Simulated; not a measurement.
A first try at a projected density of states of MgTe, space group Fm-3m, using the program's Python interface.

Script `pdos.py`:
```python
'''Which atoms and shells make the states of MgTe.'''

import dft as az
import numpy as np

lattice = az.Lattice.of(
    (0.0, 2.972395, 2.972395),
    (2.972395, 0.0, 2.972395),
    (2.972395, 2.972395, 0.0),
)
sites = [
    ('Mg', (0.0, 0.0, 0.0)),
    ('Te', (0.5, 0.5, 0.5)),
]
structure = az.Crystal(lattice=lattice)
for symbol, position in sites:
    structure = structure.atom(symbol, position)

model = (
    structure.calculation()
    .functional(az.Functional.PBESOL)
    .basis(420)
    .kpoints(spacing=0.4)
    .occupations('fixed')
    .scf(extra_bands=10)
    .density_of_states(projected=True, energy_step=0.1)
)
out = model.run()
rep = out.report

dos = out.density_of_states
energy = np.asarray(dos.energies_ev) - dos.fermi_ev
curves = {}
for site in out.projected_density_of_states().sites:
    for shell in site.shells:
        weight = sum(np.sum(curve.g_bin_mean_per_ev, axis=0) for curve in shell.curves)
        name = f'{site.species} {shell.label}'
        curves[name] = curves.get(name, 0) + weight

step = energy[1] - energy[0]
windows = [(-8, -4), (-4, 0), (0, 4)]
print('states by shell in windows of E - E_F (eV):', windows)
for name, g in curves.items():
    print(f'{name:8s}', ' '.join(f'{step * g[(energy >= a) & (energy < b)].sum():8.3f}' for a, b in windows))
filled = (energy < 0) & (energy > -8)
for name, g in curves.items():
    if g[filled].sum() * step > 0.5:
        print(f'centre of {name}: {np.average(energy[filled], weights=g[filled]):.2f} eV')
```

```console
$ python pdos.py
Traceback (most recent call last):
  File "pdos.py", line 32, in <module>
    energy = np.asarray(dos.energies_ev) - dos.fermi_ev
                        ^^^^^^^^^^^^^^^
AttributeError: 'builtin_function_or_method' object has no attribute 'energies_ev'
$ echo $?
1
```

Find the fault and give the corrected script.

The fault: a method is named but not called. The correction:

```diff
--- before
+++ after
@@ -30,3 +30,3 @@
 
-dos = out.density_of_states
+dos = out.density_of_states()
 energy = np.asarray(dos.energies_ev) - dos.fermi_ev
```

After the fix:

```console
$ python pdos.py
states by shell in windows of E - E_F (eV): [(-8, -4), (-4, 0), (0, 4)]
Mg 2S       0.000    0.001    0.001
Mg 3S       0.142    0.315    0.840
Mg 2P       0.000    0.000    0.000
Te 5S       0.015    0.091    0.066
Te 5P       0.450    4.821    0.285
Te 4D       0.000    0.000    0.001
centre of Te 5P: -2.13 eV
```

Notes:
- Along an axis with an odd division the mesh misses the point at one half; a gap read on a finite mesh is an upper bound on this functional's gap.
- Semilocal gaps usually lie well under measured ones.
- With fixed filling the reported Fermi level is the top filled level among the k-points of the SCF.
- The crystal has a gap of about 0.80 eV on the mesh; bins of finite width blur the band edges.
- The structure comes from a database of computed cells and needn't be a stable or known phase.
- Curves are summed over the cell's atoms. Only shells that the potentials hold have channels, so projections don't add up to the total, least of all where a shell is missing (p of most metals); heights and places of peaks move with the mesh.
- The computed bands are complete only to about 8.5 eV above the Fermi level; beyond that the density of states is undercounted.
- A band centre counts only the states inside the window taken.
- Timing: 1.3 s on 1 thread of Arm Neoverse V2, with other jobs on the host, peak memory 0.34 GiB.

(Lines on the test bed's own set-up are left out of the output.)
